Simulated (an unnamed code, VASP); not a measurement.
AlP in VASP and in the unnamed code

```
Al P
1.0
     3.97939    0.00000    0.00000
    -1.98969    3.44625    0.00000
     0.00000    0.00000    6.24632
Al P
2 2
Direct
  0.33333 0.66667 0.00007
  0.66667 0.33333 0.50007
  0.33333 0.66667 0.37493
  0.66667 0.33333 0.87493
```

Change from the starting cell: strain +0.030 along x and y, -0.015 along z, atoms carried along.

Alike in both runs: task single point; functional LDA; k mesh 9 × 9 × 4; occupations gaussian, width 0.05 eV; no spin polarisation.

|  | VASP | unnamed code |
| --- | --- | --- |
| version | VASP 6.6.1 | unnamed code |
| potentials or method | VASP PAW LDA potentials, release 64 (Al, P) | scalar-relativistic, plane waves, PAW |
| plane-wave cutoff (eV) | 520 | 420 |
| valence electrons in the cell | 16 | 16 |

|  | VASP | unnamed code | unnamed code less VASP |
| --- | --- | --- | --- |
| gap on the k mesh at the Fermi level (eV) | 1.73 | 1.73 | +0.003 |
| least direct gap on the mesh (eV) | 1.76 | 1.76 | -0.002 |
| pressure (GPa) | -4.9 | -4.9 | -0.04 |
| largest component of the traceless stress (GPa) | 4.91 | 4.89 | -0.027 |
| rms of the force components (eV/Å) | 0.222 | 0.220 | -0.0014 |

Atom by atom the forces differ by 0.001 eV/Å (rms over components).

Caveats: an odd mesh through Γ misses points on the zone boundary, where band edges often lie.
